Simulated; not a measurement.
Runs of the program on SbPd. Symmetry: P6_3/mmc, No. 194, hexagonal system. Conventional cell: a = 4.075 Å, b = 4.075 Å, c = 5.591 Å, α = 90.00°, β = 90.00°, γ = 120.00°. Around Sb (site symmetry -6m2) lie 6 Pd at 2.74 Å. Pd (site symmetry -3m) has 6 Sb at 2.74 Å and 2 Pd at 2.80 Å as nearest neighbours.

```tsv
level	gap on the mesh (eV)	pressure (GPa)	relaxed volume (Å³/atom)
PBE+D4	none	0.0	(a)
PBE+D3(BJ)	none	0.0	20.30
PBE+D3(BJ)-ATM	none	0.0	20.42
PBE	none	0.0	21.17
```

Alike in all rows: task relaxation of cell and atoms; potentials or basis built-in PAW; no spin polarisation; cell relaxed; k mesh 8 × 8 × 5; cutoff (eV) 420; smearing fermi-dirac 0.05 eV.

**Question.** Fill in the values left out.

**Answer.** (a) 20.41.

Caveats: the plane-wave basis is chosen anew once the cell has moved, so the energies of steps on either side of that aren't comparable; pairwise dispersion overbinds metals, which lowers pressure and volume (some runs).

A k mesh can miss the band edges, and the runs leave out spin-orbit coupling on Pd, Sb.

A gap of «none» marks a metal or a gap under the smearing width.

Time and hardware: 4 timed runs behind this (inputs of 4 atoms) needed 11 to 15 s of wall time each, on 2 threads of Arm Neoverse V1. Of these: PBE+D3(BJ) cell relaxation, 11 s; PBE cell relaxation, 14 s; PBE+D4 cell relaxation, 15 s. This isn't a like-for-like benchmark. The hosts were shared with other jobs. The program was a development build.
